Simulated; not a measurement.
## Mn3Si: the effect of functional

The system is Mn3Si.

```
Mn Si
1.0
     0.00000    2.89865    2.89865
     2.89865    0.00000    2.89865
     2.89865    2.89865    0.00000
Mn Si
3 1
Direct
  0.75000 0.75000 0.75000
  0.25000 0.25000 0.25000
  0.50000 0.50000 0.50000
  0.00000 0.00000 0.00000
```

The cell isn't the ideal one: volume scaled by 1.04.

Alike in all runs:

```yaml
Program: an electronic-structure code
Task: single point
Potentials_or_basis: all-electron LAPW, scalar-relativistic
Cutoff: 274 eV (chosen from the basis error)
Basis_error_allowed: 0.002 eV/atom
k_mesh: 8 × 8 × 8
Occupations: fermi-dirac, width 0.05 eV
Spin: collinear spin, ferromagnetic start
Starting_moments: "[4.0, 4.0, 4.0, 0.0] μB"
```

```csv
functional,pressure (GPa),moment (μB)
LDA,?,?
PBEsol,-21.5,1.01
r2SCAN,-8.5,1.00
```

Task: What does the run with functional LDA give?

Result: Pressure -28.2 GPa; moment 1.02 μB.

Caveats: the starting moments weren't kept.

Wall time of the runs with 4 atoms in the input: LDA single point, 18 s; PBEsol single point, 19 s; r2SCAN single point, 4.8 min. They ran on 4 threads of Arm Neoverse V1. The times give a sense of scale, and aren't a controlled comparison. The hosts were shared, and the program was a development build.
